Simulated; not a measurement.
# ScS: energy and pressure over a range of volumes

One table from this session's results is given with a row withheld; the runs are named, their logs left out.

Program: an electronic-structure code. Level of theory: DFT PBE, scalar-relativistic. These are calculated values, not measurements.

## The starting structure

It takes space group Fm-3m (No. 225, cubic). The conventional cell has a = 5.166 Å, b = 5.166 Å, c = 5.166 Å, α = 90.00°, β = 90.00°, γ = 90.00°. Sc (site symmetry m-3m) is surrounded by 6 S at 2.58 Å. S (site symmetry m-3m) is surrounded by 6 Sc at 2.58 Å.

As a file:

```
Sc S
1.0
     0.00000    2.58300    2.58300
     2.58300    0.00000    2.58300
     2.58300    2.58300    0.00000
Sc S
1 1
Cartesian
  2.5830 2.5830 2.5830
  0.0000 0.0000 0.0000
```

The structure is an experimental refinement, used without relaxation.

Atoms are numbered in the order of the input: Sc1, S2.

Set-up of the first run:

input.yaml

```yaml
crystal:
  lattice:
    - [0.0, 2.5307194689, 2.5307194689]
    - [2.5307194689, 0.0, 2.5307194689]
    - [2.5307194689, 2.5307194689, 0.0]
  atoms:
    - { symbol: Sc, position: [0.5, 0.5, 0.5] }
    - { symbol: S, position: [0.0, 0.0, 0.0] }
kpoints:
  mp_grid: { grid: [10, 10, 10] }
scf:
  occupations: { method: fermi_dirac, width: 0.02 }
hamiltonian:
  xc: pbe
  pseudopotentials: { kind: all_electron, lapw: { basis_error: 0.00025 } }
output:
  forces: true
  stress: true
  eigenvalues: true
```

Steps of the session up to this table: Volume × 0.9405, LAPW; Volume × 0.9405, PAW; Volume × 0.9405, crystal datasets; Volume × 0.97, LAPW; Volume × 0.97, PAW; Volume × 1.03, LAPW; Volume × 1.03, PAW; Volume × 1.06, LAPW; Volume × 1.06, PAW; Volume × 1.06, crystal datasets.

One table of the session follows, with a row left open; its other results are not shown here.

```
          method  volume (Å³/atom)  pressure (GPa)
            LAPW            16.208           10.97
            LAPW            16.716            6.78
            LAPW            17.233            3.12
            LAPW            17.750               ?
            LAPW            18.267           -2.71
             PAW            16.208           10.96
             PAW            16.716            6.77
             PAW            17.233            3.11
             PAW            17.750           -0.03
             PAW            18.267           -2.71
crystal datasets            16.208           10.97
crystal datasets            17.233            3.12
crystal datasets            18.267           -2.71
```

Q: Estimate the row for LAPW, 17.750 from the others.

The run gave: pressure (GPa): -0.02. In the column «pressure (GPa)» it lies between PAW, 17.750 (-0.03) and PAW, 17.233 (3.11).

To keep in mind: Warnings in the runs' records: crystal datasets made.

Run times: 13 timed runs behind this (inputs of 2 atoms) needed 3.3 to 19 s of wall time each (median 10 s), on one thread (processor not recorded). The program was a development build.
